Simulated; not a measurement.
## K₂Si₃SnO₉ — ³⁹K nuclear quadrupole resonance

Cell: a Materials Project structure (computed, not necessarily an observed phase).

Space group R3:H (No. 146); a = 10.3283, c = 15.0102 Å, γ = 120.00°.

```
site  Wyckoff  site symmetry       x       y       z
  K1       9b              1  0.8904  0.3260  0.3362
  K2       3a             3.  0.0000  0.0000  0.5017
 Si5       9b              1  0.3193  0.2117  0.6628
 Si7       9b              1  0.6077  0.0094  0.4969
Sn11       3a             3.  0.0000  0.0000  0.2544
Sn12       3a             3.  0.0000  0.0000  0.7735
 O13       9b              1  0.8212  0.9564  0.8562
 O14       9b              1  0.9515  0.1349  0.6920
 O15       9b              1  0.1901  0.0933  0.1749
 O16       9b              1  0.0725  0.1865  0.3375
 O17       9b              1  0.7540  0.0418  0.5592
 O23       9b              1  0.9856  0.6423  0.3912
```

One atom of each set is listed; the run and its k-mesh use a cell of 30 atoms with edges of 7.78, 7.78, 7.78 Å.

The numbers come from a DFT calculation (r2SCAN, plane waves and PAW, scalar-relativistic, 500 eV cutoff, Γ-centred 3×3×3 k-points, Fermi–Dirac smearing 0.02 eV).

³⁹K: I = 3/2, Q = 60.30 mb (year-2017 value). Static lattice, zero field.

Sites with a gradient: K1 (3 atoms; 6 O at 2.76–3.02 Å; also 2 O at 3.34–3.45 Å); K2 (1 atom; 9 O at 2.91–3.32 Å).

**Question.** The simulated spectrum has lines at 0.559, 1.40 MHz. Sort them into the sets that belong together, and say which site each set most likely comes from.

**Answer.** For I = 3/2 there is one line, ν = (|C_Q|/2)(1 + η²/3)^½. K1: 1.40 MHz (|C_Q| = 2.75 MHz, η = 0.30). K2: 0.559 MHz (|C_Q| = 1.12 MHz, η = 0.00).

The sites follow from the calculation. An axis of threefold or higher order runs through K2, so V_zz lies along it and η is zero. Like point charges on the first shell alone (each adding as 1/d³) would put K2 above K1: the covalent part of each bond and the atoms beyond the first shell count as well.

At this cell the principal stresses reach 5 GPa in size with r2SCAN, which can matter for small gradients. The largest force is 0.5 eV/Å, so the atoms aren't at the calculated equilibrium and relaxing them would move these values.

Hardware: 1 thread of Arm Neoverse V1 (aarch64; 8 cores open to the job, memory cap 2.5 GiB, no GPU), a shared host with a load of 0.7 a core. Wall time 2.8 min, CPU time 2.8 min, peak memory 1.6 GiB.
